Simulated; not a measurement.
Input and command of a calculation (plane waves; scalar-relativistic PAW potentials unless the input names others):

```yaml
crystal:
  lattice:
    - [3.9175979166, -5.117e-07, 0.0020023511]
    - [-5.117e-07, 3.9175979166, 0.0020023511]
    - [1.9603661678, 1.9603661678, 2.9584735803]
  atoms:
    - { symbol: Sn, position: [0.0, 0.0, 0.0] }
    - { symbol: As, position: [0.5, 0.5, 0.0] }
basis:
  ecutwfc: 420
kpoints:
  mp_grid: { grid: [9, 9, 11] }
hamiltonian:
  xc: pbe
scf:
  occupations: { method: gaussian, width: 0.1 }
  max_iter: 80
output:
  forces: true
  eigenvalues: true
  stress: true
magnetization:
  spin_polarized: true
  initial_magnetization: 1
```

```bash
dft run input.yaml --threads 2 --pin off --max-ram 6144MiB --backend cpu --events-out ev --progress --plain --runs-dir out
```

Abridged log:
```
Basis set: ecut = 420 eV, 901 PW (Γ), exchange–correlation on 54×54×60 points (8 copies of the dense FFT grid, shifted against one another)
Bands: 19, of which v1, the nominal top of the filled ones, is band 15 counted from 1 (14 counted from 0)
Symmetry: 4 space group operations
k-points: 250 of 891
SCF iter   1: F=—  HF=-10879.763337 eV  |F-HF|=—  |Δ(HF+E_count)|=         —  Δρ=3.61e-2 (↑3.61e-2 ↓3.28e-2) dr2=3.10e-1  dr2_m=4.49e-1  M=1.000 μB ∫|m|=1.005 μB  β_m=1.00  ethr=1.07e-3  ⟨swp⟩=1.0  Hψ=58884  notcnv=0
spin=Collinear: Kerker preconditioning applied to the charge; magnetization (m = ρ↑ − ρ↓) channel mixes plain (no charge-response kernel on spin).
SCF iter   2: F=—  HF=-10880.206009 eV  |F-HF|=—  |Δ(HF+E_count)|=         —  Δρ=1.57e-2 (↑1.36e-2 ↓1.57e-2) dr2=2.60e-1  dr2_m=5.03e-2  M=0.137 μB ∫|m|=0.141 μB  β_m=0.30  ethr=1.07e-3  ⟨swp⟩=2.0  Hψ=13572  notcnv=0
Mixer restart at iter 2: flushing history
SCF iter   3: F=—  HF=-10880.272782 eV  |F-HF|=—  |Δ(HF+E_count)|=   6.68e-2  Δρ=1.18e-2 (↑1.02e-2 ↓1.18e-2) dr2=1.53e-1  dr2_m=2.67e-2  M=0.110 μB ∫|m|=0.113 μB  β_m=0.30  ethr=8.97e-4  ⟨swp⟩=1.7  Hψ=10474  notcnv=0
SCF iter   4: F=—  HF=-10880.290428 eV  |F-HF|=—  |Δ(HF+E_count)|=   1.76e-2  Δρ=6.35e-3 (↑6.35e-3 ↓5.76e-3) dr2=2.72e-3  dr2_m=1.43e-2  M=0.091 μB ∫|m|=0.093 μB  β_m=0.30  ethr=5.28e-4  ⟨swp⟩=2.1  Hψ=13749  notcnv=0  defer=8
SCF iter   5: F=—  HF=-10880.314223 eV  |F-HF|=—  |Δ(HF+E_count)|=   2.38e-2  Δρ=4.67e-3 (↑4.67e-3 ↓4.35e-3) dr2=1.47e-3  dr2_m=7.91e-3  M=0.070 μB ∫|m|=0.072 μB  β_m=0.30  ethr=9.39e-6  ⟨swp⟩=2.8  Hψ=20331  notcnv=0  defer=8
SCF iter   6: F=—  HF=-10880.327916 eV  |F-HF|=—  |Δ(HF+E_count)|=   1.37e-2  Δρ=3.32e-3 (↑3.27e-3 ↓3.32e-3) dr2=2.63e-4  dr2_m=4.42e-3  M=0.054 μB ∫|m|=0.055 μB  β_m=0.30  ethr=5.08e-6  ⟨swp⟩=2.0  Hψ=16705  notcnv=0  defer=8
SCF iter   7: F=—  HF=-10880.334773 eV  |F-HF|=—  |Δ(HF+E_count)|=   6.86e-3  Δρ=2.50e-3 (↑2.39e-3 ↓2.50e-3) dr2=3.31e-5  dr2_m=2.48e-3  M=0.041 μB ∫|m|=0.042 μB  β_m=0.30  ethr=9.08e-7  ⟨swp⟩=2.0  Hψ=16724  notcnv=0  defer=8
SCF iter   8: F=—  HF=-10880.338422 eV  |F-HF|=—  |Δ(HF+E_count)|=   3.65e-3  Δρ=1.89e-3 (↑1.80e-3 ↓1.89e-3) dr2=1.97e-5  dr2_m=1.40e-3  M=0.032 μB ∫|m|=0.033 μB  β_m=0.30  ethr=1.14e-7  ⟨swp⟩=2.5  Hψ=15924  notcnv=0  defer=8
Mixer restart at iter 8: flushing history
spin-set hold released at iteration 8 (site moments contracting): the magnetisation degrees of freedom join the quasi-Newton model from the next iteration; the mixer history was flushed
SCF iter   9: F=—  HF=-10880.340386 eV  |F-HF|=—  |Δ(HF+E_count)|=   1.96e-3  Δρ=1.42e-3 (↑1.35e-3 ↓1.42e-3) dr2=1.37e-5  dr2_m=7.98e-4  M=0.024 μB ∫|m|=0.025 μB  β_m=0.65  ethr=6.80e-8  ⟨swp⟩=2.0  Hψ=16391  notcnv=0  defer=8
SCF iter  10: F=—  HF=-10880.342727 eV  |F-HF|=—  |Δ(HF+E_count)|=   2.34e-3  Δρ=1.47e-4 (↑1.34e-4 ↓1.47e-4) dr2=1.79e-6  dr2_m=7.98e-6  M=0.003 μB ∫|m|=0.003 μB  β_m=0.80  ethr=4.72e-8  ⟨swp⟩=3.0  Hψ=17578  notcnv=0  defer=8
SCF iter  11: F=—  HF=-10880.342744 eV  |F-HF|=—  |Δ(HF+E_count)|=   1.67e-5  Δρ=4.73e-5 (↑3.92e-5 ↓4.73e-5) dr2=7.29e-7  dr2_m=6.84e-7  M=0.001 μB ∫|m|=0.001 μB  β_m=0.84  ethr=6.16e-9  ⟨swp⟩=2.0  Hψ=16795  notcnv=0  defer=8
SCF iter  12: F=—  HF=-10880.342745 eV  |F-HF|=—  |Δ(HF+E_count)|=   1.37e-6  Δρ=1.13e-5 (↑9.34e-6 ↓1.13e-5) dr2=1.68e-7  dr2_m=1.94e-8  M=0.000 μB ∫|m|=0.000 μB  β_m=0.76  ethr=2.52e-9  ⟨swp⟩=2.0  Hψ=16703  notcnv=0  defer=8
SCF iter  13: F=—  HF=-10880.342745 eV  |F-HF|=—  |Δ(HF+E_count)|=   2.09e-8  Δρ=4.76e-6 (↑4.76e-6 ↓4.43e-6) dr2=5.41e-8  dr2_m=1.08e-9  M= 0.000 μB ∫|m|=0.000 μB  β_m=0.88  ethr=3.45e-10  ⟨swp⟩=5.1  Hψ=38071  notcnv=0
SCF iter  14: F=—  HF=-10880.342745 eV  |F-HF|=—  |Δ(HF+E_count)|=   3.63e-8  Δρ=8.86e-7 (↑8.86e-7 ↓7.79e-7) dr2=1.52e-9  dr2_m=7.45e-11  M= 0.000 μB ∫|m|=0.000 μB  β_m=0.94  ethr=1.87e-10  ⟨swp⟩=4.7  Hψ=33584  notcnv=0
SCF iter  15: F=-10880.342745 eV  HF=-10880.342745 eV  |F-HF|=9.09e-12  |Δ(HF+E_count)|=   1.04e-9  Δρ=1.99e-7 (↑1.99e-7 ↓1.67e-7) dr2=1.85e-11  dr2_m=9.03e-12  M= 0.000 μB ∫|m|=0.000 μB  ethr=5.24e-12  ⟨swp⟩=3.0  Hψ=20667  notcnv=0
SCF 1 converged in 15 iterations: F = -10880.342745 eV  dr2 = 1.85e-11
WARN: the starting moments were not kept: the SCF closed with an absolute magnetisation of 3.7e-6 μB, where they sum to 1 μB in size (2 sites). That is at most 0.1 of that sum. Measured as dr2_m measures the in/out step, that magnetisation stands 1.8e-12 eV from none, at or under the dr2_threshold of 1.0e-7 eV: it is no larger than a step whose dr2_m would equal this threshold. The system may hold no moment; this SCF shows only that its start led to no more than that. To try another start: raise the starting moments (crystal.atoms[].spin, magnetization.per_species, magnetization.initial_magnet ...
SCF converged after 15 iterations
Magnetization:  0.0000 μB (14.5000 up, 14.5000 down)
Absolute magnetization: 0.0000 μB (∫|ρ↑−ρ↓|, with the PAW one-centre terms)
Spin contamination: 0.0000 ħ² per cell (⟨S²⟩ above its minimum at these occupations)
Per-site moments (μB) at R_I (Å): [(3.06194610e-7, 1.14269117), (-1.14702445e-6, 1.14269117)]
Free energy (F): -10880.342745 eV
Harris-Foulkes:  -10880.342745 eV  (|F-HF|=9.09e-12)
Internal energy: -10880.338212 eV  (E = F + TS)
E sigma→0 (E₀):  -10880.340479 eV
Entropy (-TS):   -0.004533 eV (-2.267 meV/atom)
Fermi energy:    11.696679 eV
--- Forces (eV/Å), atoms counted from 1 ---
  atom   1  Sn     0.00000000     0.00000000     0.00000000
  atom   2  As     0.00000000     0.00000000     0.00000000
--- Stress (GPa, compression-positive) ---
        9.683465       0.104609       0.010448
        0.104609       9.683465       0.010448
        0.010448       0.010448      -0.021767
  P = ⅓ Tr σ = 6.4484 GPa (64.484 kbar)
```

Apart from outputs and empty bands, the input differs from a reference run on usual settings in magnetization: not typed → {"spin_polarized": true, "initial_magnetization": 1}; scf.max_iter: not typed → 80. The reference, at the same geometry (not necessarily relaxed), gave pressure 6.45 GPa, largest force 0.000 eV/Å, no gap on the mesh. This run converged in 15 SCF iterations (reference: 6) with an energy at zero smearing within 0.01 meV/atom of the reference's, pressure 6.45 GPa, largest force 0.000 eV/Å, no gap on the mesh.

The run took 20 s on 2 threads of Intel(R) Xeon(R) Platinum 8259CL CPU @ 2.50GHz (Skylake/Cascade Lake), with other jobs on the host, peak memory 0.62 GiB.